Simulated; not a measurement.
## MgPd: stationary points along a deformation path

Computed with DFT PBE, scalar-relativistic, plane waves, PAW. Cutoff 420 eV, Γ-centred 16×16×16 k-points, Gaussian smearing of 0.15 eV. No spin polarisation. Energies are free energies at this smearing, counted from the undisturbed cell; pressure is positive in compression.

Zero of the scan (as given, not relaxed at this level; it stands at 2.5 GPa, and it needn't be the usual structure):

```xyz
2
Lattice="3.1600 0.0000 0.0000 0.0000 3.1600 0.0000 0.0000 0.0000 3.1600" Properties=species:S:1:pos:R:3 pbc="T T T"
Mg    0.0000    0.0000    0.0000
Pd    1.5800    1.5800    1.5800
```

At fixed volume and fractional coordinates, lengths along (0.000, 0.000, 1.000) are scaled against those across it; ρ is that ratio over its starting value. V = 15.777 Å³/atom. Δσ is the stress along the axis less the mean stress across it (compression positive).

| ρ | ΔE (meV/atom) | Δσ (GPa) | space group |
| --- | --- | --- | --- |
| 0.707 | 415.6 | 52.97 | P4/mmm |
| 0.780 | 157.7 | 28.39 | P4/mmm |
| 0.850 | 42.9 | 13.07 | P4/mmm |
| 1.000 | 0.0 | 0.00 | Pm-3m |
| 1.200 | 6.8 | -3.34 | P4/mmm |
| 1.414 | 102.1 | -15.26 | P4/mmm |

Question: How does the stress give the slope of the energy, and where is the energy stationary?

Answer: Along the path d ln(length) is 2/3 d ln ρ on the axis and −1/3 d ln ρ across it, so dE/d ln ρ = −(2/3) V Δσ: the energy falls with ρ where Δσ is positive. Δσ vanishes or changes sign at ρ = 1.000 (Pm-3m), a minimum at 0.0 meV/atom. Pairs of stationary points between two samples would go unseen, and could change a minimum read from distant neighbours into a maximum. At ρ = 1.000 the cell is cubic, where symmetry alone makes the stress isotropic and the slope zero.

In a metal these slopes depend on the k mesh and the smearing.

Time and hardware: 6 of the runs behind this (PBE single point; inputs of 2 atoms) took 4.6 to 13 s of wall time each (median 10 s), on one thread (processor not recorded). The program was a development build.
